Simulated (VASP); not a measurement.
# AlAs, density of states: which settings are enough?

AlAs, F-43m (no. 216), 2 atoms in the cell. AM05; PAW potentials As, Al (PBE set). VASP 6.6.1.

Wanted: density of states by 0.5 eV bins within 8 %.

What the run is for: density of states.

Caution: the series after EDIFF ran at its loose choice, so their scatter is partly unfinished convergence.

POSCAR:
```
AlAs
1.0
    0.0000000000      2.8304000000      2.8304000000
    2.8304000000      0.0000000000      2.8304000000
    2.8304000000      2.8304000000      0.0000000000
As Al
1 1
Direct
    0.7500000000      0.7500000000      0.7500000000
    0.0000000000      0.0000000000      0.0000000000
```

The series start from Plane-wave cutoff (eV): 280; k-point mesh: 11 × 11 × 11; Energy points (NEDOS): 2001; Occupations for the DOS: ISMEAR=-5; Electronic threshold (eV): 1e-6; Precision mode (PREC): Accurate. Each series keeps the choices made before it, and each single choice may use up half of a tolerance. Times cover all steps of a run.

## Plane-wave cutoff (eV)

| Plane-wave cutoff (eV) | Density of states by 0.5 eV bins, largest deviation against the largest value |
|---|---|
| 190 | 1.8 % |
| 240 | 0.76 % |
| 280 | 0.19 % |
| 310 | 0.22 % |
| 380 | 0.021 % |
| 480 (reference) | 0 % |

Chosen: 190, the loosest value from which every tighter one stays within half of the tolerance.

## k-point mesh

| k-point mesh | Density of states by 0.5 eV bins, largest deviation against the largest value |
|---|---|
| 5 × 5 × 5 | 26 % |
| 6 × 6 × 6 | 18 % |
| 7 × 7 × 7 | 29 % |
| 9 × 9 × 9 | 22 % |
| 11 × 11 × 11 | 10 % |
| 13 × 13 × 13 | 5.7 % |
| 17 × 17 × 17 | 1.1 % |
| 20 × 20 × 20 (reference) | 0 % |

Chosen: 17 × 17 × 17.

## Energy points (NEDOS)

| Energy points (NEDOS) | Density of states by 0.5 eV bins, largest deviation against the largest value |
|---|---|
| 301 | 18 % |
| 501 | 2.5 % |
| 1001 | 0.37 % |
| 2001 | 0.55 % |
| 4001 (reference) | 0 % |

Chosen: 501.

## Occupations for the DOS

| Occupations for the DOS | Density of states by 0.5 eV bins, largest deviation against the largest value |
|---|---|
| ISMEAR=-5 | 0 % |
| ISMEAR=-4 | 0 % |
| ISMEAR=0 SIGMA=0.05 | 7.6 % |
| ISMEAR=0 SIGMA=0.1 | 11 % |
| ISMEAR=-15 SIGMA=0.025 | 0 % |

Chosen: ISMEAR=-5.

## Electronic threshold (eV)

| Electronic threshold (eV) | Density of states by 0.5 eV bins, largest deviation against the largest value |
|---|---|
| 0.001 | 4.8 % |
| 0.0001 | 0.31 % |
| 1e-5 | 0 % |
| 1e-6 (reference) | 0 % |

Chosen: 0.0001.

## Precision mode (PREC)

| Precision mode (PREC) | Density of states by 0.5 eV bins, largest deviation against the largest value | Time (s) |
|---|---|---|
| Normal | 0.021 % | 5.8 |
| Accurate (reference) | 0 % | 12 |

Chosen: Normal.

## All choices together

| Input | Density of states by 0.5 eV bins, largest deviation against the largest value | Time (s) |
|---|---|---|
| the program's defaults in the DOS step but for cutoff and precision (naive) | 86 % | 7.9 |
| chosen settings | 4.8 % | 5.8 |
| reference settings throughout | 0 % | 54 |

The tolerance is met.

## The input

INCAR.step1:
```
  GGA = AM
  ISMEAR = 0
  SIGMA = 0.03
  LWAVE = F
  LCHARG = T
  NBANDS = 20
  PREC = Normal
  LASPH = T
  LREAL = F
  ALGO = Normal
  EDIFF = 1E-4
  NELM = 120
  GGA_COMPAT = F
  ENCUT = 190
  EFERMI = MIDGAP
```

INCAR.step2, as INCAR.step1 but for:
```
- ISMEAR = 0
- SIGMA = 0.03
- LCHARG = T
+ ISMEAR = -5
+ LCHARG = F
+ NEDOS = 501
+ LORBIT = 11
+ EMIN = -12.3858
+ EMAX = 12.6142
+ ICHARG = 11
```

KPOINTS.step1:
```
k-points
0
Gamma
  7 7 7
```

KPOINTS.step2:
```
Automatic mesh
0
Gamma
  17 17 17
  0 0 0
```

Commands (each step's output is kept before the next begins):
```
cat potpaw_PBE.64/As/POTCAR potpaw_PBE.64/Al/POTCAR > POTCAR
cp INCAR.step1 INCAR
cp KPOINTS.step1 KPOINTS
mpirun -np 1 vasp_std > vasp.out
cp INCAR.step2 INCAR
cp KPOINTS.step2 KPOINTS
mpirun -np 1 vasp_std > vasp.out
```

The chosen input took VASP 6.6.1 5.8 s on 1 core (Intel Xeon 6975P-C (Granite Rapids)), a shared host.

## An input that fails: tetrahedra on too few k points

VASP's message: IBZKPT: tetrahedron method fails for NKPT<4. NKPT = 1.

k mesh: 11 × 11 × 11 becomes 1 × 1 × 1.

Changes against the starting input:
```
(step 2)
- NELM = 120
+ NELM = 51
```
